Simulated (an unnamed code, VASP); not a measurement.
# Two plane-wave programs on TiSe

INCAR

```
ALGO = Normal
EDIFF = 1E-7
ENCUT = 520
GGA = PE
ISIF = 2
ISMEAR = -1
LASPH = True
LCHARG = False
LREAL = False
LWAVE = False
NBANDS = 26
NELM = 100
PREC = Accurate
SIGMA = 0.05
```

File KPOINTS:

```
k-points
0
Gamma
  9 9 5
```

The input POSCAR:

```
TiSe
1.0
    3.6288020350      0.0000000000      0.0000000000
   -1.8144010175      3.1426347476      0.0000000000
    0.0000000000      0.0000000000      6.3419917555
Se Ti
2 2
Direct
    0.6666666667      0.3333333333      0.7500000000
    0.3333333333      0.6666666667      0.2500000000
    0.0000000000      0.0000000000      0.5000000000
    0.0000000000      0.0000000000      0.0000000000
```

File input.yaml:

```yaml
crystal:
  lattice:
    - [3.628802035, 0.0, 0.0]
    - [-1.8144010175, 3.1426347476, 0.0]
    - [0.0, 0.0, 6.3419917555]
  atoms:
    - { symbol: Se, position: [0.6666666667, 0.3333333333, 0.75] }
    - { symbol: Se, position: [0.3333333333, 0.6666666667, 0.25] }
    - { symbol: Ti, position: [0.0, 0.0, 0.5] }
    - { symbol: Ti, position: [0.0, 0.0, 0.0] }
hamiltonian:
  xc: pbe
  pseudopotentials: { kind: paw }
kpoints:
  mp_grid: { grid: [9, 9, 5] }
scf:
  occupations: { method: fermi_dirac, width: 0.05 }
output:
  forces: true
  stress: true
  eigenvalues: true
```

Change from the starting cell: volume scaled by 1.06.

Alike in both runs: task single point; functional PBE; k mesh 9 × 9 × 5; occupations fermi-dirac, width 0.05 eV; no spin polarisation.

|  | VASP | unnamed code |
| --- | --- | --- |
| version | VASP 6.6.1 | unnamed code |
| potentials or method | VASP PAW PBE potentials, release 64 (Se, Ti_sv) | unnamed-code PAW |
| plane-wave cutoff (eV) | 520 | 420 |
| valence electrons in the cell | 36 | 56 |

VASP gave:

| Property | Result |
| --- | --- |
| gap on the k mesh at the Fermi level (eV) | none |
| pressure (GPa) | -1.9 |
| largest component of the traceless stress (GPa) | 4.94 |

Task: What did the unnamed code give for the same quantities?

Result: gap on the k mesh at the Fermi level (eV): none; pressure (GPa): -2.1; largest component of the traceless stress (GPa): 4.93.

A gap of «none» marks a metal or a gap that the smearing closes. The two sets of potentials don't hold the same shells in valence.

Run times:

- unnamed code: 2.5 s of wall time on 2 threads of an Arm Neoverse V1, started by `dft run input.yaml --threads 2 --pin off --max-ram 5120MiB --backend cpu --events-out ev --progress --plain --runs-dir out`.

Each run was timed once on a shared host, so it is rough. A time includes anything else that the run computed. The unnamed code was a development build.
